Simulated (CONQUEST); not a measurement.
MoP:

```xyz
4
Lattice="3.1910 0.0000 0.0000 0.0000 3.2230 0.0000 0.0000 0.0000 5.5824" Properties=species:S:1:pos:R:3 pbc="T T T"
Mo    0.0000    0.0000    0.0000
Mo    0.0000    1.6115    2.7912
P     1.5955    0.0000    1.8608
P     1.5955    1.6115    4.6520
```

| Item | Value |
| --- | --- |
| Program | CONQUEST 1.3 |
| Task | single point |
| Functional | PBE |
| Potentials or basis | PseudoDojo NC PBE, DZP, grid cutoff 120 Ha |
| k mesh | 8 × 8 × 5 |
| Occupations | fermi-dirac, width 0.05 eV |
| Spin | no spin polarisation |

On this cell: pressure 6.0 GPa; largest force 0.019 eV/Å; band gap on the k mesh none (metal or under the smearing width).

The same run follows on a disturbed copy (atoms moved at random, drawn with an rms of 0.05 Å):

```
Mo P
1.0
     3.19100    0.00000    0.00000
     0.00000    3.22300    0.00000
     0.00000    0.00000    5.58240
Mo P
2 2
Cartesian
  0.0045 0.0266 0.0120
  0.0045 1.6381 2.8032
  1.5640 0.0408 1.8908
  1.5640 1.6523 4.6820
```

Q: What changes?

A: The energy (extrapolated to zero smearing) moves by +6.9 meV/atom; pressure 6.3 GPa; largest force 0.655 eV/Å; band gap on the k mesh none (metal or under the smearing width).

Forces in eV/Å, atoms in the order of the input:
```
Mo  -0.543  0.239  0.278
Mo  -0.543  0.239  0.278
P    0.544 -0.221 -0.285
P    0.544 -0.221 -0.285
```

Stress tensor (GPa, compression positive):
```
 6.92 -0.17 -0.19
-0.17  7.01  0.67
-0.19  0.67  5.11
```

The forces don't sum to zero, so they hold noise of the program's grid.

Caveats: the box holds several primitive cells, so bands are folded and the points are those of the box's own zone; the basis of atomic orbitals isn't converged, which shifts pressures, moduli and gaps.

Run times: of two timed runs behind this (PBE single point), the shorter needed 2.3 min of wall time and the longer 2.4 min, on one thread of AMD EPYC 7R13 (Zen 3). Launch command: `Conquest`. The hosts were shared with other jobs, which can slow a run.
